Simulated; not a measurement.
## What a change of settings does to a run on CaZn₂P₂

Structure from Materials Project entry mp-9569 (possibly hypothetical), not relaxed further.

First run: DFT, PBEsol, PAW with the program's default frozen-core files, scalar-relativistic.

Command: `dft run input.yaml --threads 2 --pin off --max-ram 6144MiB --backend cpu --events-out ev --progress --plain --runs-dir out` The run took about 36 s on 2 threads of a shared machine.

```yaml
crystal:
  lattice:
    - [4.0154335158, 0.0, 0.0]
    - [-2.0077167579, 3.4774674319, 0.0]
    - [0.0, 0.0, 6.81288469]
  atoms:
    - { symbol: Ca, position: [0.0, 0.0, 0.0] }
    - { symbol: Zn, position: [0.3333333333, 0.6666666667, 0.63327501] }
    - { symbol: Zn, position: [0.6666666667, 0.3333333333, 0.36672499] }
    - { symbol: P, position: [0.6666666667, 0.3333333333, 0.7362492] }
    - { symbol: P, position: [0.3333333333, 0.6666666667, 0.2637508] }
kpoints:
  mp_grid: { grid: [7, 7, 4] }
  band_path:
    path:
      - [0.0, 0.0, 0.0]
      - [0.5, 0.0, 0.0]
      - [0.3333333333, 0.3333333333, 0.0]
      - [0.0, 0.0, 0.0]
      - [0.0, 0.0, 0.5]
      - [0.5, 0.0, 0.5]
      - [0.3333333333, 0.3333333333, 0.5]
      - [0.0, 0.0, 0.5]
      - [0.5, 0.0, 0.5]
    npoints: 8
scf:
  occupations: { method: fermi_dirac, width: 0.01 }
hamiltonian:
  xc: pbesol
  pseudopotentials: { kind: paw }
output:
  forces: true
  stress: true
  eigenvalues: true
  efg: { contact_densities: true }
  populations: true
  bader: true
  dos: { projected: true, de: 0.2, e_range: [-14, 8] }
  write_density: true
  write_potential: true
  elf: true
  volumetric_format: npy
```

Result: converged; pressure -1.93 GPa; largest force 0.040 eV/Å; gap on the k mesh 0.80 eV (the mesh can miss the band edges); 8 SCF iterations.

A second input differs as follows:

```diff
@@ -26,7 +26,9 @@
 scf:
   occupations: { method: fermi_dirac, width: 0.01 }
+  max_iter: 60
 hamiltonian:
   xc: pbesol
   pseudopotentials: { kind: paw }
+  hubbard: { sites: [{ species: P, l: f, u_eff: 30.0 }] }
 output:
   forces: true
@@ -35,9 +37,3 @@
   efg: { contact_densities: true }
   populations: true
-  bader: true
-  dos: { projected: true, de: 0.2, e_range: [-14, 8] }
-  write_density: true
-  write_potential: true
-  elf: true
-  volumetric_format: npy
```

Problem. What is wrong with it, and what does the program do?

Solution. The fault is a U on a shell that isn't there. The run refused before any iteration. The log ends:
```
Error: inconsistent input (hamiltonian.hubbard.sites[].l, hamiltonian.hubbard.sites[].shell): the file of P doesn't list 4f, and it can't be added: PBE doesn't bind the shell 4f of the free atom, whose level lies at +1.11 eV. Type an atom or ion with it (hamiltonian.pseudopotentials.projection_atoms), take another file or name another shell
```
